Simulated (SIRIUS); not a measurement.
# ZrCu in SIRIUS: convergence with wave cutoff

Input of the first run (wave cutoff 313.5 eV); the others differ in this setting and in those tied to it:

The input sirius.json:

```json
{
  "control": {
    "processing_unit": "cpu",
    "verbosity": 2,
    "num_bands_to_print": 24,
    "print_forces": true,
    "print_stress": true
  },
  "parameters": {
    "electronic_structure_method": "pseudopotential",
    "xc_functionals": ["XC_GGA_X_PBE", "XC_GGA_C_PBE"],
    "gk_cutoff": 4.8,
    "pw_cutoff": 9.6,
    "ngridk": [7, 7, 7],
    "shiftk": [0, 0, 0],
    "smearing": "methfessel_paxton",
    "smearing_width": 0.0018374661,
    "num_bands": 24,
    "num_mag_dims": 0,
    "num_dft_iter": 100,
    "energy_tol": 1e-08,
    "density_tol": 1e-06
  },
  "iterative_solver": {
    "type": "davidson",
    "min_tolerance": 1e-10
  },
  "mixer": {
    "type": "anderson",
    "beta": 0.7,
    "max_history": 8
  },
  "settings": {
    "tol_ne": 1e-10
  },
  "unit_cell": {
    "lattice_vectors": [
      [6.146644607861, 0.0, 0.0],
      [0.0, 6.146644607861, 0.0],
      [0.0, 0.0, 6.146644607861]
    ],
    "atom_coordinate_units": "lattice",
    "atom_types": ["Zr", "Cu"],
    "atom_files": {
      "Cu": "Cu.json",
      "Zr": "Zr.json"
    },
    "atoms": {
      "Zr": [
        [0.5, 0.5, 0.5]
      ],
      "Cu": [
        [0.0, 0.0, 0.0]
      ]
    }
  }
}
```

Potentials or basis: SG15 1.2 PBE (norm-conserving).

Command:

```console
$ upf_to_json Cu_ONCV_PBE-1.2.upf
$ upf_to_json Zr_ONCV_PBE-1.2.upf
$ OMP_NUM_THREADS=1 sirius.scf --input=sirius.json --output=out.json --task=0
```

The cell comes from a database or a generator and needn't be the stable form of this composition.

Hardware: 1 thread of Intel(R) Xeon(R) Platinum 8488C (Sapphire Rapids), on a shared host.

```csv
wave cutoff,pressure (GPa),SCF cycles,CPU time (s),peak memory (GiB)
313.5 eV,-2197.75,17,6.6,0.09
451.4 eV,-1157.93,17,6.8,0.1
614.4 eV,-388.40,13,9.2,0.13
802.5 eV,-55.46,16,17,0.16
1015.7 eV,1.35,14,18,0.19
1253.9 eV,2.47,13,22,0.24
1658.3 eV,2.49,13,37,0.36
2119.1 eV,2.55,13,63,0.47
```

Against the tightest run, the pressure stays within 0.1 GPa from 1253.9 eV on. The tightest run that finished is the yardstick and may itself not be fully converged.

Caveat, for the tightest run too: this version's Methfessel-Paxton entropy term is faulty, so the free energy in the log is wrong and no energy is listed.
